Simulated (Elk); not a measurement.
# GeSe: equation of state with PBEsol

Crystal: GeSe.

```xyz
2
Lattice="0.0000 2.8085 2.8085 2.8085 0.0000 2.8085 2.8085 2.8085 0.0000" Properties=species:S:1:pos:R:3 pbc="T T T"
Se    2.8085    2.8085    2.8085
Ge    0.0000    0.0000    0.0000
```

Measurements of this composition are mostly on another form, of space group No. 62.

```yaml
Program: Elk 11.2.3 (patched build)
Task: equation of state
Functional: PBEsol
Potentials_or_basis: APW+lo converged
rgkmax: 10
k_mesh: 8 × 8 × 8
Occupations: fermi-dirac, width 0.05 eV
Spin: no spin polarisation
```

- Equilibrium volume: 21.50 Å³/atom
- Bulk modulus: 67 GPa
- Pressure derivative of the bulk modulus: 4.5

Energy against volume, from the lowest point:
```tsv
volume (Å³/atom)	energy (meV/atom)
20.822	4.37
21.265	0.15
21.708	0.00
22.151	3.51
22.594	10.22
23.037	19.86
23.481	32.09
```

All runs of the series together: 4.3 min on 2 threads of Arm Neoverse V2 (shared host).
